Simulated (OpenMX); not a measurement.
# PbO (Litharge) (P4/nmm) in OpenMX: further runs, part 2 of 2

OpenMX 3.8.5. Earlier steps stand in the parts before.

## Step 4: Single point, PBE, 19.94 Å³/atom

Contents of PbO.dat:

```
System.CurrrentDirectory             ./
System.Name                          PbO
DATA.PATH                            ./DFT_DATA13
level.of.stdout                      1
level.of.fileout                     0
Species.Number                       2
<Definition.of.Atomic.Species
  Pb  Pb8.0-s3p2d2           Pb_PBE13
  O   O6.0-s2p2              O_PBE13
Definition.of.Atomic.Species>

Atoms.Number                         4
Atoms.SpeciesAndCoordinates.Unit     FRAC
<Atoms.SpeciesAndCoordinates
    1  Pb    0.5000000000    0.0000000000    0.7600000000   7.000  7.000
    2  Pb    0.0000000000    0.5000000000    0.2400000000   7.000  7.000
    3  O     0.5000000000    0.5000000000    0.0000000000   3.000  3.000
    4  O     0.0000000000    0.0000000000    0.0000000000   3.000  3.000
Atoms.SpeciesAndCoordinates>

Atoms.UnitVectors.Unit               Ang
<Atoms.UnitVectors
     3.9900000000    0.0000000000    0.0000000000
     0.0000000000    3.9900000000    0.0000000000
     0.0000000000    0.0000000000    5.0100000000
Atoms.UnitVectors>

scf.XcType                           GGA-PBE
scf.SpinPolarization                 off
scf.ElectronicTemperature            580.226
scf.energycutoff                     500.0
scf.maxIter                          100
scf.EigenvalueSolver                 band
scf.Kgrid                            7 7 7
scf.Mixing.Type                      rmm-diisk
scf.Init.Mixing.Weight               0.05
scf.Min.Mixing.Weight                0.001
scf.Max.Mixing.Weight                0.3
scf.Mixing.History                   25
scf.Mixing.StartPulay                8
scf.criterion                        1.0e-8
MD.Type                              nomd
```

Potentials or basis: OpenMX 2013 PBE set, Pb8.0-s3p2d2, O6.0-s2p2, fixed grid of 54 × 54 × 70 points.

Started as:

```
> openmx PbO.dat -nt 1 > PbO.std
```

Hardware: 1 thread of Intel Xeon 6975P-C (Granite Rapids), shared host.

Results (log left out):

```
Free energy            : -4415.0497 eV
Largest force          : 0.856 eV/Å
Band gap on the k mesh : 1.28 eV, indirect (least direct gap 2.20 eV)
Mulliken charges       : Pb +0.50; O -0.50 e
```

Caveat: the basis has few d functions beyond the semicore shells, which can make volumes several per cent too large; Mulliken charges move with the basis; spin-orbit coupling is left out, which as a rule narrows the gap of such compounds by several tenths of an eV; an odd mesh through Γ misses points on the zone boundary, where band edges often lie; the basis of atomic orbitals isn't converged, which shifts pressures, moduli and gaps.

## Step 5: Single point, PBE, 19.54 Å³/atom (volume scaled by 0.98)

PbO.dat: that of step 4 with these lines changed.

```diff
@@ -22,5 +22,5 @@
 <Atoms.UnitVectors
-     3.9900000000    0.0000000000    0.0000000000
-     0.0000000000    3.9900000000    0.0000000000
-     0.0000000000    0.0000000000    5.0100000000
+     3.9632206696    0.0000000000    0.0000000000
+     0.0000000000    3.9632206696    0.0000000000
+     0.0000000000    0.0000000000    4.9763748258
 Atoms.UnitVectors>
@@ -30,3 +30,2 @@
 scf.ElectronicTemperature            580.226
-scf.energycutoff                     500.0
 scf.maxIter                          100
@@ -42 +41,3 @@
 MD.Type                              nomd
+scf.Ngrid                            54 54 70
+scf.energycutoff                     500.0
```

Started as:

```
> openmx PbO.dat -nt 1 > PbO.std
```

Hardware: 1 thread of Intel Xeon 6975P-C (Granite Rapids), shared host.

The run converged. Its results:

```
Free energy            : -4414.9667 eV
Largest force          : 1.150 eV/Å
Band gap on the k mesh : 1.24 eV, indirect (least direct gap 2.22 eV)
Mulliken charges       : Pb +0.50; O -0.50 e
```

Caveat: the basis has few d functions beyond the semicore shells, which can make volumes several per cent too large; Mulliken charges move with the basis; spin-orbit coupling is left out, which as a rule narrows the gap of such compounds by several tenths of an eV; an odd mesh through Γ misses points on the zone boundary, where band edges often lie; the basis of atomic orbitals isn't converged, which shifts pressures, moduli and gaps; forces of over 1 eV/Å show positions far from the minimum, so gaps and moduli don't describe the material at rest.

## Step 6: Single point, PBE, 20.34 Å³/atom (volume scaled by 1.02)

PbO.dat: that of step 5 with these lines changed.

```diff
@@ -22,5 +22,5 @@
 <Atoms.UnitVectors
-     3.9632206696    0.0000000000    0.0000000000
-     0.0000000000    3.9632206696    0.0000000000
-     0.0000000000    0.0000000000    4.9763748258
+     4.0164246111    0.0000000000    0.0000000000
+     0.0000000000    4.0164246111    0.0000000000
+     0.0000000000    0.0000000000    5.0431797749
 Atoms.UnitVectors>
```

Potentials or basis: OpenMX 2013 PBE set, Pb8.0-s3p2d2, O6.0-s2p2, fixed grid of 54 × 54 × 70 points.

Started as:

```
> openmx PbO.dat -nt 1 > PbO.std
```

Hardware: 1 thread of Intel Xeon 6975P-C (Granite Rapids), shared host.

Results (log left out):

| Item | Value |
| --- | --- |
| Free energy | -4415.1127 eV |
| Largest force | 0.567 eV/Å |
| Band gap on the k mesh | 1.31 eV, indirect (least direct gap 2.17 eV) |
| Mulliken charges | Pb +0.50; O -0.50 e |

Caveat: the basis has few d functions beyond the semicore shells, which can make volumes several per cent too large; Mulliken charges move with the basis; spin-orbit coupling is left out, which as a rule narrows the gap of such compounds by several tenths of an eV; an odd mesh through Γ misses points on the zone boundary, where band edges often lie; the basis of atomic orbitals isn't converged, which shifts pressures, moduli and gaps.

## Step 7: Single point, PBE, 19.14 Å³/atom (volume scaled by 0.96)

PbO.dat: that of step 6 with these lines changed.

```diff
@@ -22,5 +22,5 @@
 <Atoms.UnitVectors
-     4.0164246111    0.0000000000    0.0000000000
-     0.0000000000    4.0164246111    0.0000000000
-     0.0000000000    0.0000000000    5.0431797749
+     3.9360744706    0.0000000000    0.0000000000
+     0.0000000000    3.9360744706    0.0000000000
+     0.0000000000    0.0000000000    4.9422889970
 Atoms.UnitVectors>
```

Started as:

```
> openmx PbO.dat -nt 1 > PbO.std
```

The run converged. Its results:

```yaml
Free_energy: -4414.8614 eV
Largest_force: 1.486 eV/Å
Band_gap_on_the_k_mesh: 1.20 eV, indirect (least direct gap 2.25 eV)
Mulliken_charges: Pb +0.51; O -0.51 e
```

Caveat: the basis has few d functions beyond the semicore shells, which can make volumes several per cent too large; Mulliken charges move with the basis; spin-orbit coupling is left out, which as a rule narrows the gap of such compounds by several tenths of an eV; an odd mesh through Γ misses points on the zone boundary, where band edges often lie; the basis of atomic orbitals isn't converged, which shifts pressures, moduli and gaps; forces of over 1 eV/Å show positions far from the minimum, so gaps and moduli don't describe the material at rest.

## Step 8: Single point, PBE, 20.74 Å³/atom (volume scaled by 1.04)

PbO.dat: that of step 7 with these lines changed.

```diff
@@ -22,5 +22,5 @@
 <Atoms.UnitVectors
-     3.9360744706    0.0000000000    0.0000000000
-     0.0000000000    3.9360744706    0.0000000000
-     0.0000000000    0.0000000000    4.9422889970
+     4.0425060212    0.0000000000    0.0000000000
+     0.0000000000    4.0425060212    0.0000000000
+     0.0000000000    0.0000000000    5.0759286131
 Atoms.UnitVectors>
```

Started as:

```
> openmx PbO.dat -nt 1 > PbO.std
```

Results (log left out):

| Property | Result |
| --- | --- |
| Free energy | -4415.1578 eV |
| Largest force | 0.312 eV/Å |
| Band gap on the k mesh | 1.34 eV, indirect (least direct gap 2.12 eV) |
| Mulliken charges | Pb +0.50; O -0.50 e |

Caveat: the basis has few d functions beyond the semicore shells, which can make volumes several per cent too large; Mulliken charges move with the basis; spin-orbit coupling is left out, which as a rule narrows the gap of such compounds by several tenths of an eV; an odd mesh through Γ misses points on the zone boundary, where band edges often lie; the basis of atomic orbitals isn't converged, which shifts pressures, moduli and gaps.

## Step 9: Single point, PBE, 18.74 Å³/atom (volume scaled by 0.94)

PbO.dat: that of step 8 with these lines changed.

```diff
@@ -22,5 +22,5 @@
 <Atoms.UnitVectors
-     4.0425060212    0.0000000000    0.0000000000
-     0.0000000000    4.0425060212    0.0000000000
-     0.0000000000    0.0000000000    5.0759286131
+     3.9085485738    0.0000000000    0.0000000000
+     0.0000000000    3.9085485738    0.0000000000
+     0.0000000000    0.0000000000    4.9077264047
 Atoms.UnitVectors>
```

Potentials or basis: OpenMX 2013 PBE set, Pb8.0-s3p2d2, O6.0-s2p2, fixed grid of 54 × 54 × 70 points.

Started as:

```
> openmx PbO.dat -nt 1 > PbO.std
```

Hardware: 1 thread of Intel Xeon 6975P-C (Granite Rapids), shared host.

It converged, with:

| Quantity | Value |
| --- | --- |
| Free energy | -4414.7314 eV |
| Largest force | 1.832 eV/Å |
| Band gap on the k mesh | 1.15 eV, indirect (least direct gap 2.28 eV) |
| Mulliken charges | Pb +0.51; O -0.51 e |

Caveat: the basis has few d functions beyond the semicore shells, which can make volumes several per cent too large; Mulliken charges move with the basis; spin-orbit coupling is left out, which as a rule narrows the gap of such compounds by several tenths of an eV; an odd mesh through Γ misses points on the zone boundary, where band edges often lie; the basis of atomic orbitals isn't converged, which shifts pressures, moduli and gaps; forces of over 1 eV/Å show positions far from the minimum, so gaps and moduli don't describe the material at rest.

## Step 10: Single point, PBE, 21.14 Å³/atom (volume scaled by 1.06)

PbO.dat: that of step 9 with these lines changed.

```diff
@@ -22,5 +22,5 @@
 <Atoms.UnitVectors
-     3.9085485738    0.0000000000    0.0000000000
-     0.0000000000    3.9085485738    0.0000000000
-     0.0000000000    0.0000000000    4.9077264047
+     4.0682551615    0.0000000000    0.0000000000
+     0.0000000000    4.0682551615    0.0000000000
+     0.0000000000    0.0000000000    5.1082602403
 Atoms.UnitVectors>
```

Started as:

```
> openmx PbO.dat -nt 1 > PbO.std
```

Hardware: 1 thread of Intel Xeon 6975P-C (Granite Rapids), shared host.

It converged, with:

* Free energy: -4415.1867 eV
* Largest force: 0.064 eV/Å
* Band gap on the k mesh: 1.36 eV, indirect (least direct gap 2.07 eV)
* Mulliken charges: Pb +0.50; O -0.50 e

Caveat: the basis has few d functions beyond the semicore shells, which can make volumes several per cent too large; Mulliken charges move with the basis; spin-orbit coupling is left out, which as a rule narrows the gap of such compounds by several tenths of an eV; an odd mesh through Γ misses points on the zone boundary, where band edges often lie; the basis of atomic orbitals isn't converged, which shifts pressures, moduli and gaps.

## Step 11: Equation of state, PBE

This step only gathers the single runs of the series.

Results (log left out):

```
Equilibrium volume                        : 21.78 Å³/atom (rough: see the caveat)
Bulk modulus at fixed shape and positions : 67 GPa (rough)
```

Energy against volume, from the lowest point:
| volume (Å³/atom) | energy (meV/atom) |
| --- | --- |
| 18.744 | 113.83 |
| 19.142 | 81.32 |
| 19.541 | 55.01 |
| 19.940 | 34.25 |
| 20.339 | 18.51 |
| 20.738 | 7.23 |
| 21.136 | 0.00 |

Caveat: the basis has few d functions beyond the semicore shells, which can make volumes several per cent too large; the minimum lies near or beyond the end of the volumes run; volumes in these bases differ from converged ones by about 1 %, for some elements by several; the cell was scaled at fixed shape and fractional positions, which overstates the stiffness of a crystal with free parameters, most of all of layers and chains; the basis of atomic orbitals isn't converged, which shifts pressures, moduli and gaps.

## Step 12: Overview

| task | potentials or basis | max SCF cycles | grid points, held for all volumes | gap on the mesh (eV) | pressure (GPa) | largest force (eV/Å) |
| --- | --- | --- | --- | --- | --- | --- |
| band structure | OpenMX 2013 PBE set, Pb8.0-s3p2d2f2, O6.0-s3p2d2, grid cutoff 500 Ry | 100 | - | 1.33 | 4.0 | 0.29 |
| band structure | OpenMX 2013 PBE set, Pb8.0-s3p2d2, O6.0-s2p2, grid cutoff 500 Ry | 100 | - | 1.28 | 7.3 | 0.86 |
| equation of state | OpenMX 2013 PBE set, Pb8.0-s3p2d2, O6.0-s2p2, fixed grid of 54 × 54 × 70 points | - | 54 × 54 × 70 | - | - | - |

Alike in all rows: level PBE; no spin polarisation; cell as given; k mesh 7 × 7 × 7; smearing fermi-dirac 0.05 eV.

Caveats: the basis of atomic orbitals isn't converged, which shifts pressures, moduli and gaps; spin-orbit coupling is left out, which as a rule narrows the gap of such compounds by several tenths of an eV (some runs); the mesh misses the band edges, which the band path finds closer together (some runs); the basis has few d functions beyond the semicore shells, which can make volumes several per cent too large (some runs); the minimum lies near or beyond the end of the volumes run (some runs); volumes in these bases differ from converged ones by about 1 %, for some elements by several (some runs); the cell was scaled at fixed shape and fractional positions, which overstates the stiffness of a crystal with free parameters, most of all of layers and chains (some runs).

Absolute energies hang on the potentials; compare differences alone.
